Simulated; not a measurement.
# SnSb (Pm-3m): further runs, part 2 of 2

Earlier steps stand in the parts before.

### 11 Optical spectrum, PBEsol, spin-orbit coupling, no magnetisation

Contents of input.yaml:

```yaml
crystal:
  lattice: { a: 3.803308, b: 3.803308, c: 3.803308, alpha: 90.0, beta: 90.0, gamma: 90.0 }
  space_group: 221
  setting: { hermann_mauguin: Pm-3m }
  reduce_to_primitive: true
  atoms:
    - { symbol: Sb, position: [0.0, 0.0, 0.0] }
    - { symbol: Sn, position: [0.5, 0.5, 0.5] }
kpoints:
  mp_grid: { grid: [5, 5, 5] }
scf:
  occupations: { method: fermi_dirac, width: 0.1 }
hamiltonian:
  xc: pbesol
  pseudopotentials:
    kind: all_electron
    lapw: { basis_error: 0.001, muffin_tin_radii: { Sb: 0.988, Sn: 0.988 } }
magnetization:
  noncollinear: true
  spin_orbit: true
output:
  eigenvalues: true
  optics:
    e_range: [0, 14]
    de: 0.1
    sigma: 0.2
    nscf_kmesh: { grid: [7, 7, 7] }
```

Potentials or basis: all-electron LAPW, relativistic spinors.

Started as:

```sh
> dft run input.yaml --threads 1 --pin off --max-ram 2560MiB --backend cpu --events-out ev --progress --plain --runs-dir out
```

The program printed:

```text
Warning: RAYON_NUM_THREADS=1 ignored (pool sized by the plan → 1); use --threads N
crystal.space_group: 221 is read as Pm-3m: the typed cell holds Sb1Sn1 (Sb 1a, Sn 1b). Least distances (Å): Sb–Sb 3.803, Sb–Sn 3.294, Sn–Sn 3.803
crystal.space_group generates its sites in this order, which a site index counts, at these fractional coordinates of the primitive cell where crystal.reduce_to_primitive is true, and else of the cell that is read (crystal.supercell repeats the list replica by replica, and crystal.defects acts on that): 0: Sb [0.000000, 0.000000, 0.000000]; 1: Sn [0.500000, 0.500000, 0.500000];
[... 59 lines left out ...]
  k-point 1: bands = ["-763.2647", "-763.2647", "-716.8420", "-716.8420", "-716.8420", "-716.8420", "-708.8159", "-708.8159", "-666.7386", "-666.7386", "-666.7386", "-666.7386", "-502.8084", "-502.8084", "-502.8084", "-502.8084", "-493.1567", "-493.1567", "-493.1567", "-493.1567", "-493.1566", "-493.1566", "-459.9705", "-459.9705", "-459.9705", "-459.9705", "-451.2816", "-451.2816", "-451.2816", "-451.2816", "-451.2812", "-451.2812", "-130.2884", "-130.2884", "-115.5402", "-115.5402", "-89.3306", "-89.3306", "-80.7156", "-80.7156", "-80.7156", "-80.7156", "-76.6708", "-76.6708", "-69.0760", "-69.0760", "-69.0760", "-69.0760", "-15.9962", "-15.9962", "-15.9946", "-15.9946", "-14.7559", "-14.7559", "-14.7524", "-14.7524", "-14.7479", "-14.7479", "-8.3430", "-8.3430", "-8.3393", "-8.3393", "-7.3117", "-7.3117", "-7.3040", "-7.3040", "-7.2871", "-7.2871", "2.1528", "2.1528", "8.1378", "8.1378", "12.3995", "12.3995", "12.9039", "12.9039", "13.0841", "13.0841", "17.4850", "17.4850", "18.0711", "18.0711", "18.9270", "18.9270", "19.2613", "19.2613", "19.6658", "19.6658", "22.9467", "22.9467", "24.5457", "24.5457", "24.6907", "24.6907"]
  k-point 2: bands = ["-763.2647", "-763.2647", "-716.8420", "-716.8420", "-716.8420", "-716.8420", "-708.8159", "-708.8159", "-666.7386", "-666.7386", "-666.7386", "-666.7386", "-502.8084", "-502.8084", "-502.8084", "-502.8084", "-493.1567", "-493.1567", "-493.1567", "-493.1567", "-493.1566", "-493.1566", "-459.9705", "-459.9705", "-459.9705", "-459.9705", "-451.2816", "-451.2816", "-451.2816", "-451.2816", "-451.2812", "-451.2812", "-130.2884", "-130.2884", "-115.5402", "-115.5402", "-89.3306", "-89.3306", "-80.7157", "-80.7157", "-80.7156", "-80.7156", "-76.6708", "-76.6708", "-69.0761", "-69.0761", "-69.0760", "-69.0760", "-15.9964", "-15.9964", "-15.9922", "-15.9922", "-14.7562", "-14.7562", "-14.7493", "-14.7493", "-14.7467", "-14.7467", "-8.3443", "-8.3443", "-8.3350", "-8.3350", "-7.3134", "-7.3134", "-7.2926", "-7.2926", "-7.2921", "-7.2921", "3.2704", "3.2704", "5.7673", "5.7673", "13.5689", "13.5689", "14.0627", "14.0627", "14.3385", "14.3385", "15.6719", "15.6719", "16.4577", "16.4577", "16.8193", "16.8193", "18.5326", "18.5326", "20.4320", "20.4320", "24.3885", "24.3885", "25.6182", "25.6182", "25.8608", "25.8608"]
  k-point 9: bands = ["-763.2647", "-763.2647", "-716.8420", "-716.8420", "-716.8420", "-716.8420", "-708.8159", "-708.8159", "-666.7386", "-666.7386", "-666.7386", "-666.7386", "-502.8084", "-502.8084", "-502.8084", "-502.8084", "-493.1567", "-493.1567", "-493.1567", "-493.1567", "-493.1566", "-493.1566", "-459.9705", "-459.9705", "-459.9705", "-459.9705", "-451.2816", "-451.2816", "-451.2816", "-451.2816", "-451.2812", "-451.2812", "-130.2884", "-130.2884", "-115.5402", "-115.5402", "-89.3306", "-89.3306", "-80.7157", "-80.7157", "-80.7157", "-80.7157", "-76.6709", "-76.6709", "-69.0761", "-69.0761", "-69.0761", "-69.0761", "-15.9915", "-15.9915", "-15.9915", "-15.9915", "-14.7570", "-14.7570", "-14.7427", "-14.7427", "-14.7426", "-14.7426", "-8.3348", "-8.3348", "-8.3346", "-8.3346", "-7.3154", "-7.3154", "-7.2827", "-7.2827", "-7.2821", "-7.2821", "5.5585", "5.5585", "7.8467", "7.8467", "10.5491", "10.5491", "10.8518", "10.8518", "10.9133", "10.9133", "12.9921", "12.9921", "13.2806", "13.2806", "14.6776", "14.6776", "26.2556", "26.2556", "27.3158", "27.3158", "27.6181", "27.6181", "28.3492", "28.3492", "28.7326", "28.7326"]
```

Run time: 3.8 min. Hardware: 1 thread of AMD EPYC 9R45 (Zen 5), shared host; peak memory 1.6 GiB.

Results:

```
Free energy            : -344411.6831 eV
Band gap on the k mesh : none (metal or under the smearing width)
```

Levels at points of the mesh, in eV from the Fermi level:
```csv
k point,band 75,band 76,band 77,band 78,band 79,band 80
"(0.00, 0.00, 0.00)",-0.76,-0.76,-0.76,-0.76,3.74,3.74
```

Dielectric function (mean over the directions given):
| energy (eV) | real part | imaginary part |
| --- | --- | --- |
| 0.30 | 39.09 | 134.48 |
| 0.70 | 46.93 | 29.25 |
| 1.20 | -33.66 | 82.05 |
| 1.70 | 5.97 | 31.58 |
| 2.10 | -22.95 | 27.45 |
| 2.60 | -13.30 | 9.66 |
| 3.10 | -9.21 | 7.62 |
| 3.60 | -8.04 | 6.14 |
| 4.00 | -2.76 | 2.51 |
| 4.50 | -5.90 | 6.65 |
| 5.00 | -2.65 | 2.22 |
| 5.40 | -2.73 | 4.53 |
| 5.90 | -3.43 | 0.80 |
| 6.40 | -1.97 | 0.56 |
| 6.90 | -1.14 | 0.97 |
| 7.30 | -0.19 | 0.81 |
| 7.80 | -1.11 | 1.73 |
| 8.30 | -1.14 | 1.08 |
| 8.80 | -0.48 | 0.80 |
| 9.20 | -0.86 | 0.74 |
| 9.70 | -0.12 | 0.20 |
| 10.20 | -0.05 | 0.57 |
| 10.60 | 0.08 | 0.70 |
| 11.10 | -0.19 | 0.40 |
| 11.60 | 0.18 | 0.33 |
| 12.10 | 0.31 | 0.19 |
| 12.50 | 0.44 | 0.42 |
| 13.00 | 0.30 | 0.48 |
| 13.50 | 0.24 | 0.34 |
| 14.00 | 0.35 | 0.18 |

Caveat: local fields are left out; the k mesh is thin for a metal, which can move the energy by tens of meV per atom; spectra need much finer meshes, so this one isn't converged; independent-particle spectra lack excitons; the intraband (Drude) part of a metal's response may be missing.
